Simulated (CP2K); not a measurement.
# MnSe (F-43m) in CP2K: further runs, part 3 of 3

CP2K 2026.2. Earlier steps stand in the parts before.

## (5) Single point, PBEsol, collinear spin, ferromagnetic start

File mnse_scf.inp:

```
&GLOBAL
  PROJECT mnse_scf
  RUN_TYPE ENERGY_FORCE
  PRINT_LEVEL LOW
&END GLOBAL
&FORCE_EVAL
  METHOD QS
  STRESS_TENSOR ANALYTICAL
  &DFT
    BASIS_SET_FILE_NAME BASIS_MOLOPT_UZH
    BASIS_SET_FILE_NAME BASIS_MOLOPT
    POTENTIAL_FILE_NAME POTENTIAL_UZH
    UKS T
    MULTIPLICITY 6
    &MGRID
      CUTOFF 500
      REL_CUTOFF 60
      NGRIDS 5
    &END MGRID
    &QS
      METHOD GPW
      EPS_DEFAULT 1.0E-10
    &END QS
    &KPOINTS
      SCHEME MONKHORST-PACK 6 6 6
      GAMMA_CENTERED T
      SYMMETRY T
      SYMMETRY_BACKEND SPGLIB
    &END KPOINTS
    &SCF
      SCF_GUESS ATOMIC
      EPS_SCF 1.0E-6
      MAX_SCF 150
      ADDED_MOS 13 18
      CHOLESKY OFF
      EPS_EIGVAL 1.0E-7
      &DIAGONALIZATION ON
        ALGORITHM STANDARD
      &END DIAGONALIZATION
      &MIXING ON
        METHOD PULAY_MIXING
        ALPHA 0.4
        BETA 1.5
        NBUFFER 6
      &END MIXING
      &SMEAR ON
        METHOD FERMI_DIRAC
        ELECTRONIC_TEMPERATURE [K] 580.226
        FIXED_MAGNETIC_MOMENT 2.68
      &END SMEAR
    &END SCF
    &XC
      &XC_FUNCTIONAL
        &PBE
          PARAMETRIZATION PBESOL
        &END PBE
      &END XC_FUNCTIONAL
    &END XC
    &PRINT
      &KPOINTS ON
      &END KPOINTS
      &MULLIKEN ON
      &END MULLIKEN
      &MO ON
        ENERGIES T
        OCCUPATION_NUMBERS T
        &EACH
          QS_SCF 0
        &END EACH
        ADD_LAST NUMERIC
      &END MO
      &LOWDIN ON
      &END LOWDIN
      &HIRSHFELD ON
        SHAPE_FUNCTION DENSITY
      &END HIRSHFELD
    &END PRINT
  &END DFT
  &SUBSYS
    &CELL
      A 4.1153614665 0.0000000000 0.0000000000
      B 2.0576807333 3.5640075757 0.0000000000
      C 2.0576807333 1.1880025252 3.3601785667
      PERIODIC XYZ
    &END CELL
    &COORD
      SCALED
      Se  0.7500000000 0.7500000000 0.7500000000
      Mn  0.0000000000 0.0000000000 0.0000000000
    &END COORD
    &KIND Se
      BASIS_SET DZVP-MOLOPT-PBE-GTH-q6
      POTENTIAL GTH-PBE-q6
    &END KIND
    &KIND Mn
      BASIS_SET DZVP-MOLOPT-SR-GTH-q15
      POTENTIAL GTH-PBE-q15
      POTENTIAL_FILE_NAME GTH_POTENTIALS
      MAGNETIZATION 4.0
    &END KIND
    &PRINT
      &ATOMIC_COORDINATES ON
      &END ATOMIC_COORDINATES
      &CELL ON
      &END CELL
    &END PRINT
  &END SUBSYS
  &PRINT
    &FORCES ON
    &END FORCES
    &STRESS_TENSOR ON
    &END STRESS_TENSOR
  &END PRINT
&END FORCE_EVAL
```

Potentials or basis: POTENTIAL_UZH Se GTH-PBE-q6; GTH_POTENTIALS Mn GTH-PBE-q15; DZVP-MOLOPT-PBE-GTH, DZVP-MOLOPT-SR-GTH basis.

Launch:

```bash
OMP_NUM_THREADS=1 cp2k.psmp -i mnse_scf.inp -o mnse_scf.out
```

mnse_scf.out:

```text

 CP2K| version string:                                       CP2K version 2026.2
 CP2K| Input file name                                              mnse_scf.inp

 GLOBAL| Force Environment number                                              1
 GLOBAL| Basis set file name                                    BASIS_MOLOPT_UZH
 GLOBAL| Potential file name                                       POTENTIAL_UZH
 GLOBAL| MM Potential file name                                     MM_POTENTIAL
 GLOBAL| Coordinate file name                                      __STD_INPUT__
 GLOBAL| Method name                                                        CP2K
 GLOBAL| Project name                                                   mnse_scf
 GLOBAL| Run type                                                   ENERGY_FORCE
 GLOBAL| FFT library                                                       FFTW3
[... 6 lines left out ...]
 GLOBAL| Total number of message passing processes                             1
 GLOBAL| Number of threads for this process                                    1
 GLOBAL| CPU model name                          AMD EPYC 7R43 64-Core Processor

 CELL| Volume [angstrom^3]:                                            49.284342
 CELL| Vector a [angstrom]:       4.115     0.000     0.000   |a| =     4.115361
 CELL| Vector b [angstrom]:       2.058     3.564     0.000   |b| =     4.115361
 CELL| Vector c [angstrom]:       2.058     1.188     3.360   |c| =     4.115361
 CELL| Angle (b,c), alpha [degree]:                                    60.000000
 CELL| Angle (a,c), beta  [degree]:                                    60.000000
 CELL| Angle (a,b), gamma [degree]:                                    60.000000
 CELL| Numerically orthorhombic:                                              NO
 CELL| Periodicity                                                           XYZ

 CELL_REF| Volume [angstrom^3]:                                        49.284342
 CELL_REF| Vector a [angstrom     4.115     0.000     0.000   |a| =     4.115361
 CELL_REF| Vector b [angstrom     2.058     3.564     0.000   |b| =     4.115361
 CELL_REF| Vector c [angstrom     2.058     1.188     3.360   |c| =     4.115361
 CELL_REF| Angle (b,c), alpha [degree]:                                60.000000
 CELL_REF| Angle (a,c), beta  [degree]:                                60.000000
 CELL_REF| Angle (a,b), gamma [degree]:                                60.000000
 CELL_REF| Numerically orthorhombic:                                          NO
[... 11 lines left out ...]

  Total number of            - Atomic kinds:                                   2
                             - Atoms:                                          2
                             - Shell sets:                                     2
                             - Shells:                                        13
                             - Primitive Cartesian functions:                 10
                             - Cartesian basis functions:                     45
                             - Spherical basis functions:                     39

  Maximum angular momentum of- Orbital basis functions:                        3
                             - Local part of the GTH pseudopotential:          2
                             - Non-local part of the GTH pseudopotential:      4

 MODULE QUICKSTEP: ATOMIC COORDINATES IN ANGSTROM

   Atom Kind Element         X             Y             Z       Z(eff)     Mass
      1    1 Se   34      6.173042      3.564008      2.520134   6.0000  78.9600
      2    2 Mn   25      0.000000      0.000000      0.000000  15.0000  54.9380

 SCF PARAMETERS         Density guess:                                    ATOMIC
                        --------------------------------------------------------
                        max_scf:                                             150
                        max_scf_history:                                       0
[... 72 lines left out ...]
  ------------------------------------------------------------------------------
     1 NoMix/Diag. 0.40E+00    1.9     0.86885389      -113.3751780924 -1.13E+02
     2 Pulay/Diag. 0.40E+00    2.5     0.02458791      -113.5383089697 -1.63E-01
     3 Pulay/Diag. 0.40E+00    2.4     0.04648889      -113.4519088963  8.64E-02
     4 Pulay/Diag. 0.40E+00    2.7     0.01345154      -113.4620973698 -1.02E-02
     5 Pulay/Diag. 0.40E+00    2.6     0.00334064      -113.3815535742  8.05E-02
     6 Pulay/Diag. 0.40E+00    2.5     0.00137384      -113.4049267696 -2.34E-02
     7 Pulay/Diag. 0.40E+00    2.4     0.00095525      -113.3882691043  1.67E-02
     8 Pulay/Diag. 0.40E+00    2.6     0.00059642      -113.3999091065 -1.16E-02
     9 Pulay/Diag. 0.40E+00    2.8     0.00008523      -113.3969114744  3.00E-03
    10 Pulay/Diag. 0.40E+00    2.7     0.00003101      -113.3974836194 -5.72E-04
    11 Pulay/Diag. 0.40E+00    2.6     0.00001036      -113.3979825008 -4.99E-04
    12 Pulay/Diag. 0.40E+00    2.7     0.00000300      -113.3978345702  1.48E-04
    13 Pulay/Diag. 0.40E+00    2.7     0.00000377      -113.3978192514  1.53E-05
    14 Pulay/Diag. 0.40E+00    2.8     0.00000076      -113.3978608470 -4.16E-05

  *** SCF run converged in    14 steps ***

  Electronic density on regular grids:        -20.9999999923        0.0000000077
  Core density on regular grids:               20.9999999985       -0.0000000015
  Total charge density on r-space grids:        0.0000000062
  Total charge density g-space grids:           0.0000000062

  Overlap energy of the core charge distribution:               0.00000000000243
  Self energy of the core charge distribution:               -193.78946179279552
  Core Hamiltonian energy:                                     52.63857125046983
  Hartree energy:                                              41.33218528610999
  Exchange-correlation energy:                                -13.57915417194809
  Electronic entropic energy:                                  -0.00000141887642
  Fermi energy:                                                 0.17786446289184

  Total energy:                                              -113.39786084701373
  Total energy (extrapolated to T->0):                       -113.39786013757552

 MO| ALPHA EIGENVALUES AND OCCUPATION NUMBERS FOR K POINT 1
 MO|
 MO|  Index      Eigenvalue [a.u.]        Eigenvalue [eV]             Occupation
 MO|      1              -2.919766             -79.450874               1.000000
 MO|      2              -1.666150             -45.338237               1.000000
 MO|      3              -1.666100             -45.336887               1.000000
 MO|      4              -1.666100             -45.336887               1.000000
 MO|      5              -0.299489              -8.149520               1.000000
 MO|      6              -0.004529              -0.123250               1.000000
[... 437 lines left out ...]
 MO|     25               1.122004              30.531289               0.000000
 MO|     26               1.301850              35.425129               0.000000
 MO| Sum:                                                               8.000000
 MO| E(Fermi):            0.138742 a.u.          3.775359 eV

 [... the levels of further k-points ...]

  Integrated spin density:                                          4.9999999930
  Integrated absolute spin density:                                 4.9999999930

 !-----------------------------------------------------------------------------!
                     Mulliken Population Analysis

 #  Atom  Element  Kind  Atomic population (alpha,beta) Net charge  Spin moment
       1     Se       1         3.329145     3.205189    -0.534334     0.123956
       2     Mn       2         9.670855     4.794811     0.534334     4.876044
 # Total charge and spin       13.000000     8.000000    -0.000000     5.000000

 !-----------------------------------------------------------------------------!

 !-----------------------------------------------------------------------------!
                           Hirshfeld Charges

  #Atom  Element  Kind  Ref Charge     Population       Spin moment  Net charge
      1       Se     1       6.000    3.262   2.877            0.386     -0.139
      2       Mn     2      15.000    9.738   5.123            4.614      0.139

  Total Charge                                                           -0.000
 !-----------------------------------------------------------------------------!

 LOWDIN POPULATION ANALYSIS

 #  Atom  Element  Kind  Atomic population (alpha,beta) Net charge  Spin moment
       1     Se       1         2.841520     2.596765     0.561715     0.244755
       2     Mn       2        10.158480     5.403235    -0.561715     4.755245
 # Total charge and spin       13.000000     8.000000     0.000000     5.000000

 ENERGY| Total FORCE_EVAL ( QS ) energy [hartree]           -113.397848790061616

 FORCES| Atomic forces [hartree/bohr]
 FORCES|   Atom     x               y               z               |f|
 FORCES|      1 -5.90265526E-07 -3.39463335E-07 -2.42696462E-07   7.22876421E-07
 FORCES|      2  1.66401987E-07  9.49787052E-08  6.95363520E-08   2.03828065E-07
 FORCES| Sum    -4.23863539E-07 -2.44484630E-07 -1.73160110E-07
 FORCES| Total atomic force                                       5.19054388E-07

 STRESS| Analytical stress tensor [bar]
 STRESS|                        x                   y                   z
 STRESS|      x        1.77474909905E+04  -2.27822210274E+00  -1.59851352670E+00
 STRESS|      y       -2.27822210274E+00   1.77501008252E+04  -9.31403464973E-01
 STRESS|      z       -1.59851352670E+00  -9.31403464973E-01   1.77507538166E+04
 STRESS| 1/3 Trace                                             1.77494485441E+04
 STRESS| Determinant                                           5.59183795618E+12

 STRESS| Eigenvectors and eigenvalues of the analytical stress tensor [bar]
 STRESS|                        1                   2                   3
 STRESS| Eigenvalues   1.77455168607E+04   1.77514063550E+04   1.77514224166E+04
 STRESS|      x           0.815639547290     -0.406149079907     -0.412037684913
 STRESS|      y           0.473052444472      0.058136693255      0.879114048162
 STRESS|      z           0.333096853297      0.911955618322     -0.239548401237
```

Run time: 45 s. Hardware: 1 thread of AMD EPYC 7R43 (Zen 3), shared host; peak memory 0.38 GiB.

What came out:

```yaml
Free_energy: -3085.7124 eV
Pressure: 1.8 GPa
Net_moment: 5.00 μB per cell
Absolute_moment: 5.00 μB per cell
Site_moments: Se +0.12; Mn +4.88 μB
Mulliken_charges: Se -0.53; Mn +0.53 e
Hirshfeld_charges: Se -0.14; Mn +0.14 e
```

Caveat: the moment is held away from its start; Mulliken charges move with the basis; the potentials were made for another functional, which shifts forces and pressure; the basis of atomic orbitals isn't converged, which shifts pressures, moduli and gaps; a cell with one magnetic atom can't hold antiferromagnetic order, which such compounds often take.

## (6) Single point, PBEsol, collinear spin, ferromagnetic start

Edit mnse_scf.inp of step 5 so:

```diff
@@ -48,3 +48,3 @@
         ELECTRONIC_TEMPERATURE [K] 580.226
-        FIXED_MAGNETIC_MOMENT 2.68
+        FIXED_MAGNETIC_MOMENT 5.32
       &END SMEAR
```

Potentials or basis: POTENTIAL_UZH Se GTH-PBE-q6; GTH_POTENTIALS Mn GTH-PBE-q15; DZVP-MOLOPT-PBE-GTH, DZVP-MOLOPT-SR-GTH basis.

Launch:

```bash
OMP_NUM_THREADS=1 cp2k.psmp -i mnse_scf.inp -o mnse_scf.out
```

Wall time 48 s (1 thread of AMD EPYC 7R43 (Zen 3), shared host); peak memory 0.4 GiB.

It converged, with:

| Item | Value |
| --- | --- |
| Free energy | -3085.7124 eV |
| Pressure | 1.8 GPa |
| Net moment | 5.00 μB per cell |
| Absolute moment | 5.00 μB per cell |
| Site moments | Se +0.12; Mn +4.88 μB |
| Mulliken charges | Se -0.53; Mn +0.53 e |
| Hirshfeld charges | Se -0.14; Mn +0.14 e |

Caveat: the moment is held away from its start; Mulliken charges move with the basis; the potentials were made for another functional, which shifts forces and pressure; the basis of atomic orbitals isn't converged, which shifts pressures, moduli and gaps; a cell with one magnetic atom can't hold antiferromagnetic order, which such compounds often take.

## (7) Overview

```tsv
fixed moment (μB)	pressure (GPa)	moment (μB)
4.0	1.8	5.00
0.0	1.5	4.97
1.32	1.8	5.00
2.68	1.8	5.00
5.32	1.8	5.00
```

Alike in all rows: task single point; level PBEsol; potentials or basis POTENTIAL_UZH Se GTH-PBE-q6; GTH_POTENTIALS Mn GTH-PBE-q15; DZVP-MOLOPT-PBE-GTH, DZVP-MOLOPT-SR-GTH basis; spin collinear, ferromagnetic start; cell as given; k mesh 6 × 6 × 6; smearing fermi-dirac 0.05 eV.

Caveats: the potentials were made for another functional, which shifts forces and pressure; the basis of atomic orbitals isn't converged, which shifts pressures, moduli and gaps; a cell with one magnetic atom can't hold antiferromagnetic order, which such compounds often take; the moment is held away from its start (some runs).

Total energies depend on the potentials used, so only differences within one code and one set of settings carry meaning.
